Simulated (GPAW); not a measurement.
# TiC (Fm-3m) in GPAW: notebook

One crystal, TiC, is run at these levels: PBEsol, PBEsol+D3, PBEsol+D3(BJ), PBEsol+D3(BJ)+ATM; tasks: relaxation of cell and atoms.

All numbers are computed with GPAW 26.7.0; they aren't measurements. Logs are shortened: lines on timing, memory, paths and dates and some standing lists are left out, and cuts for length are marked. The log counts tension as positive stress, the text compression.

## 1. The crystal as given

The structure is cubic, space group Fm-3m (No. 225). Conventional cell: a = 4.331 Å, b = 4.331 Å, c = 4.331 Å, α = 90.00°, β = 90.00°, γ = 90.00°. Ti (site symmetry m-3m) has 6 C at 2.17 Å as nearest neighbours. C (site symmetry m-3m) is surrounded by 6 Ti at 2.17 Å.

The cell is a database's computed one.

## 2. Relaxation of cell and atoms, PBEsol

File run.py:

```python
from ase import Atoms
from ase.filters import FrechetCellFilter
from ase.io import write
from ase.optimize import BFGS
from gpaw import GPAW, PW, setup_paths

setup_paths.insert(0, '.')

atoms = Atoms(['Ti', 'C'],
              cell=[[0.0, 2.1657188437, 2.1657188437],
                    [2.1657188437, 0.0, 2.1657188437],
                    [2.1657188437, 2.1657188437, 0.0]],
              scaled_positions=[[0.0, 0.0, 0.0],
                                [0.5, 0.5, 0.5]],
              pbc=True)

calc = GPAW(mode=PW(800),
            xc='PBEsol',
            kpts={'size': (11, 11, 11), 'gamma': True},
            occupations={'name': 'fermi-dirac', 'width': 0.05},
            nbands=18,
            convergence={'density': 1e-05, 'forces': 0.0001},
            maxiter=150,
            txt='gpaw.txt')
atoms.calc = calc
opt = BFGS(FrechetCellFilter(atoms), trajectory='relax.traj', logfile='-')
done = opt.run(fmax=0.02, steps=60)
calc.write('gs.gpw')
write('result.traj', atoms)
print('Converged:', done)
print('Cell:', atoms.cell.cellpar().round(4))
print('Volume:', round(atoms.get_volume(), 4))
print(atoms.get_scaled_positions().round(5))
```

Potentials or basis: PAW data sets generated in the run's folder for this functional, pw.

The run is started by

```console
$ gpaw-setup -f PBEsol C Ti
$ OMP_NUM_THREADS=1 python run.py
```

gpaw.txt:

```text
__  _  _
 | _ |_)|_||  |
 |__||  | ||/\| - 26.7.0

Input parameters:
  mode=PW(ecut=800.0),
  convergence={'density': 1e-05, 'forces': 0.0001},
  kpts=MonkhorstPack(size=(11, 11, 11), gamma=True),
  maxiter=150,
  nbands=18,
  occupations=Occupations(name='fermi-dirac', width=0.05),
  xc=XC(name='PBEsol')

Diagonalizing LCAO Hamiltonian
Converting LCAO to pw mode

              C

       Ti

Atoms  # Å, Bohr magnetons
|   | symbol |        x |        y |        z |    initial magnetic moments |
|---|--------|----------|----------|----------|-----------------------------|
| 0 |     Ti | 0.000000 | 0.000000 | 0.000000 | ( 0.0000,  0.0000,  0.0000) |
| 1 |      C | 2.165719 | 2.165719 | 2.165719 | ( 0.0000,  0.0000,  0.0000) |

Unit cell  # Å
| periodic |        x |        y |        z |  lengths |    angles |
|----------|----------|----------|----------|----------|-----------|
|      yes | 0.000000 | 2.165719 | 2.165719 | 3.062789 | 60.000000 |
|      yes | 2.165719 | 0.000000 | 2.165719 | 3.062789 | 60.000000 |
|      yes | 2.165719 | 2.165719 | 0.000000 | 3.062789 | 60.000000 |

Number of symmetries: 48
Symmetry operations  # r_c * U_cc + t_c -> r_c
|    | kind |            matrix            |
|----|------|------------------------------|
|  0 |  σ   |  1, 0, 0,  1, 0,-1,  1,-1, 0 |
|  1 |  C2  |  1, 0, 0,  1,-1, 0,  1, 0,-1 |
|  2 |  E   |  1, 0, 0,  0, 1, 0,  0, 0, 1 |
|  3 |  σ   |  1, 0, 0,  0, 0, 1,  0, 1, 0 |
|  4 |  C4  |  1, 0,-1,  1, 0, 0,  1,-1, 0 |
|  5 |  S6  |  1, 0,-1,  1,-1, 0,  1, 0, 0 |
|  6 |  σ   |  1, 0,-1,  0, 1,-1,  0, 0,-1 |
|  7 |  C3  |  1, 0,-1,  0, 0,-1,  0, 1,-1 |
|  8 |  S6  |  1,-1, 0,  1, 0, 0,  1, 0,-1 |
|  9 |  C4  |  1,-1, 0,  1, 0,-1,  1, 0, 0 |
| 10 |  C3  |  1,-1, 0,  0,-1, 1,  0,-1, 0 |
| 11 |  σ   |  1,-1, 0,  0,-1, 0,  0,-1, 1 |
| 12 |  σ   |  0, 1, 0,  1, 0, 0,  0, 0, 1 |
| 13 |  C4  |  0, 1, 0,  0, 1,-1, -1, 1, 0 |
| 14 |  C3  |  0, 1, 0,  0, 0, 1,  1, 0, 0 |
| 15 |  S6  |  0, 1, 0, -1, 1, 0,  0, 1,-1 |
| 16 |  C2  |  0, 1,-1,  1, 0,-1,  0, 0,-1 |
| 17 |  σ   |  0, 1,-1,  0, 1, 0, -1, 1, 0 |
| 18 |  S4  |  0, 1,-1,  0, 0,-1,  1, 0,-1 |
| 19 |  C4  |  0, 1,-1, -1, 1, 0,  0, 1, 0 |
| 20 |  C3  |  0, 0, 1,  1, 0, 0,  0, 1, 0 |
| 21 |  σ   |  0, 0, 1,  0, 1, 0,  1, 0, 0 |
| 22 |  S6  |  0, 0, 1,  0,-1, 1, -1, 0, 1 |
| 23 |  C4  |  0, 0, 1, -1, 0, 1,  0,-1, 1 |
| 24 |  S4  |  0, 0,-1,  1, 0,-1,  0, 1,-1 |
| 25 |  C3  |  0, 0,-1,  0, 1,-1,  1, 0,-1 |
| 26 |  C2  |  0, 0,-1,  0,-1, 0, -1, 0, 0 |
| 27 |  S6  |  0, 0,-1, -1, 0, 0,  0,-1, 0 |
| 28 |  S4  |  0,-1, 1,  1,-1, 0,  0,-1, 0 |
| 29 |  C4  |  0,-1, 1,  0, 0, 1, -1, 0, 1 |
| 30 |  C2  |  0,-1, 1,  0,-1, 0,  1,-1, 0 |
| 31 |  σ   |  0,-1, 1, -1, 0, 1,  0, 0, 1 |
| 32 |  C3  |  0,-1, 0,  1,-1, 0,  0,-1, 1 |
| 33 |  S6  |  0,-1, 0,  0, 0,-1, -1, 0, 0 |
[... 180 lines left out ...]
Fermi level: 10.144
Eigenvalues  # (at kpt = [0.000, 0.000, 0.000])
| band index |      eig [eV] | occ [0-2] |
|------------|---------------|-----------|
|          0 |       -46.205 |     2.000 |
|          1 |       -22.356 |     2.000 |
|          2 |       -22.356 |     2.000 |
|          3 |       -22.356 |     2.000 |
|          4 |        -2.278 |     2.000 |
|          5 |        10.759 |     0.000 |
|          6 |        10.759 |     0.000 |
|          7 |        10.759 |     0.000 |
|          8 |        11.784 |     0.000 |
|          9 |        11.784 |     0.000 |
|         10 |        11.784 |     0.000 |
|         11 |        11.833 |     0.000 |
|         12 |        11.833 |     0.000 |
|        ... |               |           |
|         17 |        29.897 |     0.000 |

No gap
No difference between direct/indirect transitions

Stress tensor  # eV/Ang^3
|        x |        y |        z |
|----------|----------|----------|
| 0.036515 | 0.000000 | 0.000000 |
| 0.000000 | 0.036515 | 0.000000 |
| 0.000000 | 0.000000 | 0.036515 |

Forces  # eV/Ang
|       x |        y |        z |
|---------|----------|----------|
| 0.00000 | -0.00000 | -0.00000 |  # Ti   0
| 0.00000 | -0.00000 | -0.00000 |  # C    1

Interpolating wave functions to new cell

              C

       Ti

Atoms  # Å, Bohr magnetons
|   | symbol |        x |         y |         z |    initial magnetic moments |
|---|--------|----------|-----------|-----------|-----------------------------|
| 0 |     Ti | 0.000000 | -0.000000 | -0.000000 | ( 0.0000,  0.0000,  0.0000) |
| 1 |      C | 2.159989 |  2.159989 |  2.159989 | ( 0.0000,  0.0000,  0.0000) |

Unit cell  # Å
| periodic |        x |         y |         z |  lengths |    angles |
|----------|----------|-----------|-----------|----------|-----------|
|      yes | 0.000000 |  2.159989 |  2.159989 | 3.054685 | 60.000000 |
|      yes | 2.159989 | -0.000000 |  2.159989 | 3.054685 | 60.000000 |
|      yes | 2.159989 |  2.159989 | -0.000000 | 3.054685 | 60.000000 |

Number of symmetries: 48
Symmetry operations  # r_c * U_cc + t_c -> r_c
|    | kind |            matrix            |
|----|------|------------------------------|
|  0 |  σ   |  1, 0, 0,  1, 0,-1,  1,-1, 0 |
|  1 |  C2  |  1, 0, 0,  1,-1, 0,  1, 0,-1 |
|  2 |  E   |  1, 0, 0,  0, 1, 0,  0, 0, 1 |
|  3 |  σ   |  1, 0, 0,  0, 0, 1,  0, 1, 0 |
|  4 |  C4  |  1, 0,-1,  1, 0, 0,  1,-1, 0 |
|  5 |  S6  |  1, 0,-1,  1,-1, 0,  1, 0, 0 |
|  6 |  σ   |  1, 0,-1,  0, 1,-1,  0, 0,-1 |
|  7 |  C3  |  1, 0,-1,  0, 0,-1,  0, 1,-1 |
|  8 |  S6  |  1,-1, 0,  1, 0, 0,  1, 0,-1 |
|  9 |  C4  |  1,-1, 0,  1, 0,-1,  1, 0, 0 |
| 10 |  C3  |  1,-1, 0,  0,-1, 1,  0,-1, 0 |
| 11 |  σ   |  1,-1, 0,  0,-1, 0,  0,-1, 1 |
| 12 |  σ   |  0, 1, 0,  1, 0, 0,  0, 0, 1 |
| 13 |  C4  |  0, 1, 0,  0, 1,-1, -1, 1, 0 |
| 14 |  C3  |  0, 1, 0,  0, 0, 1,  1, 0, 0 |
| 15 |  S6  |  0, 1, 0, -1, 1, 0,  0, 1,-1 |
| 16 |  C2  |  0, 1,-1,  1, 0,-1,  0, 0,-1 |
| 17 |  σ   |  0, 1,-1,  0, 1, 0, -1, 1, 0 |
| 18 |  S4  |  0, 1,-1,  0, 0,-1,  1, 0,-1 |
| 19 |  C4  |  0, 1,-1, -1, 1, 0,  0, 1, 0 |
| 20 |  C3  |  0, 0, 1,  1, 0, 0,  0, 1, 0 |
| 21 |  σ   |  0, 0, 1,  0, 1, 0,  1, 0, 0 |
| 22 |  S6  |  0, 0, 1,  0,-1, 1, -1, 0, 1 |
| 23 |  C4  |  0, 0, 1, -1, 0, 1,  0,-1, 1 |
| 24 |  S4  |  0, 0,-1,  1, 0,-1,  0, 1,-1 |
| 25 |  C3  |  0, 0,-1,  0, 1,-1,  1, 0,-1 |
| 26 |  C2  |  0, 0,-1,  0,-1, 0, -1, 0, 0 |
| 27 |  S6  |  0, 0,-1, -1, 0, 0,  0,-1, 0 |
| 28 |  S4  |  0,-1, 1,  1,-1, 0,  0,-1, 0 |
| 29 |  C4  |  0,-1, 1,  0, 0, 1, -1, 0, 1 |
| 30 |  C2  |  0,-1, 1,  0,-1, 0,  1,-1, 0 |
| 31 |  σ   |  0,-1, 1, -1, 0, 1,  0, 0, 1 |
| 32 |  C3  |  0,-1, 0,  1,-1, 0,  0,-1, 1 |
| 33 |  S6  |  0,-1, 0,  0, 0,-1, -1, 0, 0 |
[... 182 lines left out ...]
|          0 |       -46.080 |     2.000 |
|          1 |       -22.227 |     2.000 |
|          2 |       -22.227 |     2.000 |
|          3 |       -22.227 |     2.000 |
|          4 |        -2.213 |     2.000 |
|          5 |        10.863 |     0.000 |
|          6 |        10.863 |     0.000 |
|          7 |        10.863 |     0.000 |
|          8 |        11.895 |     0.000 |
|          9 |        11.895 |     0.000 |
|         10 |        11.895 |     0.000 |
|         11 |        11.951 |     0.000 |
|         12 |        11.951 |     0.000 |
|        ... |               |           |
|         17 |        30.109 |     0.000 |

No gap
No difference between direct/indirect transitions

Stress tensor  # eV/Ang^3
|        x |        y |        z |
|----------|----------|----------|
| 0.024148 | 0.000000 | 0.000000 |
| 0.000000 | 0.024148 | 0.000000 |
| 0.000000 | 0.000000 | 0.024148 |

Forces  # eV/Ang
|        x |        y |        z |
|----------|----------|----------|
|  0.00000 | -0.00000 | -0.00000 |  # Ti   0
| -0.00000 | -0.00000 | -0.00000 |  # C    1

Interpolating wave functions to new cell

              C

       Ti

Atoms  # Å, Bohr magnetons
|   | symbol |        x |         y |         z |    initial magnetic moments |
|---|--------|----------|-----------|-----------|-----------------------------|
| 0 |     Ti | 0.000000 | -0.000000 | -0.000000 | ( 0.0000,  0.0000,  0.0000) |
| 1 |      C | 2.149099 |  2.149099 |  2.149099 | ( 0.0000,  0.0000,  0.0000) |

Unit cell  # Å
| periodic |         x |         y |         z |  lengths |    angles |
|----------|-----------|-----------|-----------|----------|-----------|
|      yes | -0.000000 |  2.149099 |  2.149099 | 3.039285 | 60.000000 |
|      yes |  2.149099 | -0.000000 |  2.149099 | 3.039285 | 60.000000 |
|      yes |  2.149099 |  2.149099 | -0.000000 | 3.039285 | 60.000000 |

Number of symmetries: 48
Symmetry operations  # r_c * U_cc + t_c -> r_c
|    | kind |            matrix            |
|----|------|------------------------------|
|  0 |  σ   |  1, 0, 0,  1, 0,-1,  1,-1, 0 |
|  1 |  C2  |  1, 0, 0,  1,-1, 0,  1, 0,-1 |
|  2 |  E   |  1, 0, 0,  0, 1, 0,  0, 0, 1 |
|  3 |  σ   |  1, 0, 0,  0, 0, 1,  0, 1, 0 |
|  4 |  C4  |  1, 0,-1,  1, 0, 0,  1,-1, 0 |
|  5 |  S6  |  1, 0,-1,  1,-1, 0,  1, 0, 0 |
|  6 |  σ   |  1, 0,-1,  0, 1,-1,  0, 0,-1 |
|  7 |  C3  |  1, 0,-1,  0, 0,-1,  0, 1,-1 |
|  8 |  S6  |  1,-1, 0,  1, 0, 0,  1, 0,-1 |
|  9 |  C4  |  1,-1, 0,  1, 0,-1,  1, 0, 0 |
| 10 |  C3  |  1,-1, 0,  0,-1, 1,  0,-1, 0 |
| 11 |  σ   |  1,-1, 0,  0,-1, 0,  0,-1, 1 |
| 12 |  σ   |  0, 1, 0,  1, 0, 0,  0, 0, 1 |
| 13 |  C4  |  0, 1, 0,  0, 1,-1, -1, 1, 0 |
| 14 |  C3  |  0, 1, 0,  0, 0, 1,  1, 0, 0 |
| 15 |  S6  |  0, 1, 0, -1, 1, 0,  0, 1,-1 |
| 16 |  C2  |  0, 1,-1,  1, 0,-1,  0, 0,-1 |
| 17 |  σ   |  0, 1,-1,  0, 1, 0, -1, 1, 0 |
| 18 |  S4  |  0, 1,-1,  0, 0,-1,  1, 0,-1 |
| 19 |  C4  |  0, 1,-1, -1, 1, 0,  0, 1, 0 |
| 20 |  C3  |  0, 0, 1,  1, 0, 0,  0, 1, 0 |
| 21 |  σ   |  0, 0, 1,  0, 1, 0,  1, 0, 0 |
| 22 |  S6  |  0, 0, 1,  0,-1, 1, -1, 0, 1 |
| 23 |  C4  |  0, 0, 1, -1, 0, 1,  0,-1, 1 |
| 24 |  S4  |  0, 0,-1,  1, 0,-1,  0, 1,-1 |
| 25 |  C3  |  0, 0,-1,  0, 1,-1,  1, 0,-1 |
| 26 |  C2  |  0, 0,-1,  0,-1, 0, -1, 0, 0 |
| 27 |  S6  |  0, 0,-1, -1, 0, 0,  0,-1, 0 |
| 28 |  S4  |  0,-1, 1,  1,-1, 0,  0,-1, 0 |
| 29 |  C4  |  0,-1, 1,  0, 0, 1, -1, 0, 1 |
| 30 |  C2  |  0,-1, 1,  0,-1, 0,  1,-1, 0 |
| 31 |  σ   |  0,-1, 1, -1, 0, 1,  0, 0, 1 |
| 32 |  C3  |  0,-1, 0,  1,-1, 0,  0,-1, 1 |
| 33 |  S6  |  0,-1, 0,  0, 0,-1, -1, 0, 0 |
[... 178 lines left out ...]
Fermi level: 10.443
Eigenvalues  # (at kpt = [0.000, 0.000, 0.000])
| band index |      eig [eV] | occ [0-2] |
|------------|---------------|-----------|
|          0 |       -45.840 |     2.000 |
|          1 |       -21.979 |     2.000 |
|          2 |       -21.979 |     2.000 |
|          3 |       -21.979 |     2.000 |
|          4 |        -2.087 |     2.000 |
|          5 |        11.063 |     0.000 |
|          6 |        11.063 |     0.000 |
|          7 |        11.063 |     0.000 |
|          8 |        12.109 |     0.000 |
|          9 |        12.109 |     0.000 |
|         10 |        12.109 |     0.000 |
|         11 |        12.179 |     0.000 |
|         12 |        12.179 |     0.000 |
|        ... |               |           |
|         17 |        30.519 |     0.000 |

No gap
No difference between direct/indirect transitions

Stress tensor  # eV/Ang^3
|         x |         y |         z |
|-----------|-----------|-----------|
| -0.000587 | -0.000000 | -0.000000 |
| -0.000000 | -0.000587 |  0.000000 |
| -0.000000 |  0.000000 | -0.000587 |

Forces  # eV/Ang
|        x |        y |       z |
|----------|----------|---------|
| -0.00000 | -0.00000 | 0.00000 |  # Ti   0
| -0.00000 | -0.00000 | 0.00000 |  # C    1

# Writing to gs.gpw (mode='')
```

Run time: 39 s. Hardware: 1 thread of Arm Neoverse V2, shared host; peak memory 0.21 GiB.

What came out:

* Free energy: -18.6487 eV
* Relaxed volume: 9.93 Å³/atom
* Relaxed cell: a = 3.039 Å, b = 3.039 Å, c = 3.039 Å, α = 60.00°, β = 60.00°, γ = 60.00°
* Space group after relaxing (to 0.05 Å): Fm-3m (No. 225)
* Energy gained by relaxing: 3.4 meV/atom
* Ionic steps: 3
* Pressure after relaxing: 0.1 GPa
* Band gap on the k mesh: none (metal or under the smearing width)

The path:
| step | energy change (eV) | largest force (eV/Å) | pressure (GPa) | volume (Å³) |
| --- | --- | --- | --- | --- |
| 1 | 0.0000 | 0.0000 | -5.85 | 20.32 |
| 2 | -0.0043 | 0.0000 | -3.87 | 20.16 |
| 3 | -0.0069 | 0.0000 | 0.09 | 19.85 |

Final structure:
```cif
data_structure
_symmetry_space_group_name_H-M 'P 1'
_symmetry_Int_Tables_number 1
_cell_length_a 3.0393
_cell_length_b 3.0393
_cell_length_c 3.0393
_cell_angle_alpha 60.000
_cell_angle_beta 60.000
_cell_angle_gamma 60.000
_cell_volume 19.85
loop_
_atom_site_label
_atom_site_type_symbol
_atom_site_fract_x
_atom_site_fract_y
_atom_site_fract_z
_atom_site_occupancy
Ti1 Ti 0.00000 0.00000 0.00000 1
C1 C 0.50000 0.50000 0.50000 1
```

Caveat: the real-space grid changes only in steps as the cell moves.

## 3. Relaxation of cell and atoms, PBEsol+D3

run.py: that of step 2 with these lines changed.

```diff
@@ -1,2 +1,3 @@
 from ase import Atoms
+from ase.calculators.mixing import SumCalculator
 from ase.filters import FrechetCellFilter
@@ -4,2 +5,3 @@
 from ase.optimize import BFGS
+from dftd3.ase import DFTD3
 from gpaw import GPAW, PW, setup_paths
@@ -24,3 +26,3 @@
             txt='gpaw.txt')
-atoms.calc = calc
+atoms.calc = SumCalculator([calc, DFTD3(method='pbesol', damping='d3zero')])
 opt = BFGS(FrechetCellFilter(atoms), trajectory='relax.traj', logfile='-')
```

Potentials or basis: PAW data sets generated in the run's folder for this functional, pw.

The run is started by

```console
$ gpaw-setup -f PBEsol C Ti
$ OMP_NUM_THREADS=1 python run.py
```

Run time: 41 s. Hardware: 1 thread of Arm Neoverse V2, shared host; peak memory 0.22 GiB.

Results (log left out):

| Quantity | Value |
| --- | --- |
| Free energy | -19.1359 eV |
| Relaxed volume | 9.76 Å³/atom |
| Relaxed cell | a = 3.023 Å, b = 3.023 Å, c = 3.023 Å, α = 60.00°, β = 60.00°, γ = 60.00° |
| Space group after relaxing (to 0.05 Å) | Fm-3m (No. 225) |
| Energy gained by relaxing | 10.9 meV/atom |
| Ionic steps | 3 |
| Pressure after relaxing | 0.3 GPa |
| Band gap on the k mesh | none (metal or under the smearing width) |
| Dispersion energy per atom | -0.247 eV |

Step by step:
| step | energy change (eV) | largest force (eV/Å) | pressure (GPa) | volume (Å³) |
| --- | --- | --- | --- | --- |
| 1 | 0.0000 | 0.0000 | -9.89 | 20.32 |
| 2 | -0.0131 | 0.0000 | -6.62 | 20.04 |
| 3 | -0.0218 | 0.0000 | 0.28 | 19.53 |

Final structure:
```
CELL_PARAMETERS angstrom
0.00000 2.13732 2.13732
2.13732 0.00000 2.13732
2.13732 2.13732 0.00000
ATOMIC_POSITIONS crystal
Ti 0.00000 0.00000 0.00000
C 0.50000 0.50000 0.50000
```

Levels at points of the mesh, in eV from the Fermi level:
| k point | band 5 | band 6 | band 7 | band 8 | band 9 | band 10 | band 11 | band 12 |
| --- | --- | --- | --- | --- | --- | --- | --- | --- |
| (0.00, 0.00, 0.00) | -12.61 | 0.62 | 0.62 | 0.62 | 1.69 | 1.69 | 1.69 | 1.77 |

Caveat: the real-space grid changes only in steps as the cell moves; pairwise dispersion overbinds metals, which lowers pressure and volume.

## 4. Relaxation of cell and atoms, PBEsol+D3(BJ)

run.py: that of step 3 with these lines changed.

```diff
@@ -26,3 +26,3 @@
             txt='gpaw.txt')
-atoms.calc = SumCalculator([calc, DFTD3(method='pbesol', damping='d3zero')])
+atoms.calc = SumCalculator([calc, DFTD3(method='pbesol', damping='d3bj')])
 opt = BFGS(FrechetCellFilter(atoms), trajectory='relax.traj', logfile='-')
```

The run is started by

```console
$ gpaw-setup -f PBEsol C Ti
$ OMP_NUM_THREADS=1 python run.py
```

Run time: 48 s. Hardware: 1 thread of Arm Neoverse V2, shared host; peak memory 0.24 GiB.

It converged, with:

* Free energy: -19.4927 eV
* Relaxed volume: 9.68 Å³/atom
* Relaxed cell: a = 3.014 Å, b = 3.014 Å, c = 3.014 Å, α = 60.00°, β = 60.00°, γ = 60.00°
* Space group after relaxing (to 0.05 Å): Fm-3m (No. 225)
* Energy gained by relaxing: 17.5 meV/atom
* Ionic steps: 4
* Pressure after relaxing: 0.0 GPa
* Band gap on the k mesh: none (metal or under the smearing width)
* Dispersion energy per atom: -0.428 eV

The path:
```
step  energy change (eV)  largest force (eV/Å)  pressure (GPa)  volume (Å³)
   1              0.0000                0.0000          -12.38        20.32
   2             -0.0208                0.0000           -8.32        19.98
   3             -0.0349                0.0000            0.45        19.33
   4             -0.0350                0.0000           -0.01        19.36
```

Final structure:
```yaml
crystal:
  lattice:
    - [0.00000, 2.13133, 2.13133]
    - [2.13133, 0.00000, 2.13133]
    - [2.13133, 2.13133, 0.00000]
  atoms:
    - { symbol: Ti, position: [0.00000, 0.00000, 0.00000] }
    - { symbol: C, position: [0.50000, 0.50000, 0.50000] }
```

Levels at points of the mesh, in eV from the Fermi level:
| k point | band 6 | band 7 | band 8 | band 9 | band 10 | band 11 |
| --- | --- | --- | --- | --- | --- | --- |
| (0.00, 0.00, 0.00) | 0.62 | 0.62 | 0.62 | 1.69 | 1.69 | 1.69 |

Caveat: the real-space grid changes only in steps as the cell moves; pairwise dispersion overbinds metals, which lowers pressure and volume.

## 5. Relaxation of cell and atoms, PBEsol+D3(BJ)+ATM

run.py: that of step 4 with these lines changed.

```diff
@@ -26,3 +26,3 @@
             txt='gpaw.txt')
-atoms.calc = SumCalculator([calc, DFTD3(method='pbesol', damping='d3bj')])
+atoms.calc = SumCalculator([calc, DFTD3(damping='d3bj', params_tweaks=dict(method='pbesol', atm=True))])
 opt = BFGS(FrechetCellFilter(atoms), trajectory='relax.traj', logfile='-')
```

The run is started by

```console
$ gpaw-setup -f PBEsol C Ti
$ OMP_NUM_THREADS=1 python run.py
```

Wall time 52 s (1 thread of Arm Neoverse V2, shared host); peak memory 0.23 GiB.

The run converged. Its results:

```
Free energy                            : -19.4008 eV
Relaxed volume                         : 9.73 Å³/atom
Relaxed cell                           : a = 3.020 Å, b = 3.020 Å, c = 3.020 Å, α = 60.00°, β = 60.00°, γ = 60.00°
Space group after relaxing (to 0.05 Å) : Fm-3m (No. 225)
Energy gained by relaxing              : 13.6 meV/atom
Ionic steps                            : 4
Pressure after relaxing                : 0.0 GPa
Band gap on the k mesh                 : none (metal or under the smearing width)
Dispersion energy per atom             : -0.380 eV
```

Step by step:
| step | energy change (eV) | largest force (eV/Å) | pressure (GPa) | volume (Å³) |
| --- | --- | --- | --- | --- |
| 1 | 0.0000 | 0.0000 | -11.04 | 20.32 |
| 2 | -0.0164 | 0.0000 | -7.38 | 20.01 |
| 3 | -0.0272 | 0.0000 | 0.35 | 19.44 |
| 4 | -0.0273 | 0.0000 | -0.01 | 19.47 |

Final structure:
```
CELL_PARAMETERS angstrom
0.00000 2.13516 2.13516
2.13516 0.00000 2.13516
2.13516 2.13516 0.00000
ATOMIC_POSITIONS crystal
Ti 0.00000 0.00000 0.00000
C 0.50000 0.50000 0.50000
```

Levels at points of the mesh, in eV from the Fermi level:
```csv
k point,band 4,band 5,band 6,band 7,band 8,band 9,band 10,band 11,band 12,band 13
"(0.00, 0.00, 0.00)",-32.36,-12.62,0.62,0.62,0.62,1.69,1.69,1.69,1.78,1.78
```

Caveat: the real-space grid changes only in steps as the cell moves; pairwise dispersion overbinds metals, which lowers pressure and volume.

## 6. Overview

| level | gap on the mesh (eV) | pressure (GPa) | relaxed volume (Å³/atom) |
| --- | --- | --- | --- |
| PBEsol | none | 0.1 | 9.93 |
| PBEsol+D3 | none | 0.3 | 9.76 |
| PBEsol+D3(BJ) | none | 0.0 | 9.68 |
| PBEsol+D3(BJ)+ATM | none | 0.0 | 9.73 |

Alike in all rows: task relaxation of cell and atoms; potentials or basis PAW data sets generated in the run's folder for this functional, pw; no spin polarisation; cell relaxed; k mesh 11 × 11 × 11; cutoff (eV) 800; smearing fermi-dirac 0.05 eV.

Caveats: the real-space grid changes only in steps as the cell moves; pairwise dispersion overbinds metals, which lowers pressure and volume (some runs).

Absolute energies hang on the potentials; compare differences alone.
